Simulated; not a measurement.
**MgF2 with indium replacing Mg: field gradients at two levels of theory**

Cell: a supercell of MgF2 (space group Pa-3) built from a computed structure from the Materials Project (it need not be an observed phase), with the ions relaxed around the defect (PBE).

```cif
data_Mg7InF16
_symmetry_space_group_name_H-M 'R-3:H'
_symmetry_Int_Tables_number 148
_cell_length_a 7.0885
_cell_length_b 7.0885
_cell_length_c 17.3633
_cell_angle_alpha 90.000
_cell_angle_beta 90.000
_cell_angle_gamma 120.000
loop_
_atom_site_label
_atom_site_type_symbol
_atom_site_symmetry_multiplicity
_atom_site_Wyckoff_symbol
_atom_site_fract_x
_atom_site_fract_y
_atom_site_fract_z
In In 3 b 0.3333 0.6667 0.1667
Mg2 Mg 3 a 0.0000 0.0000 0.0000
Mg3 Mg 9 d 0.8333 0.6667 0.1667
Mg4 Mg 9 e 0.5000 0.0000 0.0000
F9 F 6 c 0.3333 0.6667 0.0031
F10 F 6 c 0.6667 0.3333 0.1622
F11 F 18 f 0.6213 0.5689 0.8906
F12 F 18 f 0.9564 0.2316 0.0573
```

One atom of each set is listed; the run and its k-mesh use a cell of 24 atoms with edges of 7.09, 7.09, 7.09 Å.

First run. The numbers come from a DFT calculation (PBE, plane waves and PAW, scalar-relativistic, 420 eV cutoff, Γ-centred 3×3×3 k-points, Fermi–Dirac smearing 0.01 eV, cell charge +1).

```csv
site,V_zz (10²¹ V/m²),η
In,9.48,0.00
Mg2,1.26,0.00
Mg3,1.38,0.07
Mg4,1.39,0.27
F9,-3.59,0.00
F10,-4.97,0.00
F11,-7.28,0.93
F12,-4.89,0.01
```

Second run. The same atoms and settings, except that the functional is r2SCAN and the cutoff is 500 eV.

Task: Given the first result, estimate the second.

Result: 

| site | V_zz | η | change of V_zz |
| --- | --- | --- | --- |
| In | 9.31 | 0.00 | -0.17 |
| Mg2 | 1.22 | 0.00 | -0.04 |
| Mg3 | 1.35 | 0.08 | -0.03 |
| Mg4 | 1.35 | 0.30 | -0.04 |
| F9 | -3.51 | 0.00 | +0.08 |
| F10 | -4.89 | 0.00 | +0.08 |
| F11 | -7.06 | 0.90 | +0.22 |
| F12 | -4.81 | 0.01 | +0.08 |

The largest change of V_zz is on F11, from -7.28 to -7.06. In per cent, |V_zz| changes by -2 on In, -3 to -2 on Mg, -3 to -2 on F (all sites that start above 0.5).

The defect repeats with the cell of 24 atoms, so it feels its images: sites between two images don't show the values beside a lone defect, and zeros or small values of η there can come from the images' arrangement. F and Mg carry a gradient in the pure host already, so the values there aren't the defect's effect alone. The relaxation keeps the site symmetry -3 of the start, so the impurity can't leave its site; a start off the site could end lower. A uniform background compensates the cell's charge. Without spin–orbit coupling (the program notes it for In) the gradients can shift by some per cent, and by up to a factor of two, as the program warns.
For the first run: The cell keeps the host's lattice, where the PBE pressure is 5 GPa (in a charged cell this depends on the convention for the mean potential).

Of two timed runs behind this (inputs of 24 atoms), the shorter took 28 s of wall time and the longer 31 s, on one thread of Intel Xeon Platinum 8488C (Sapphire Rapids). Launch command: `dft run input.yaml --threads 1 --pin off --max-ram 3072MiB --backend cpu --events-out ev --progress --plain --runs-dir out`. The machines were shared, and the program was a development build.
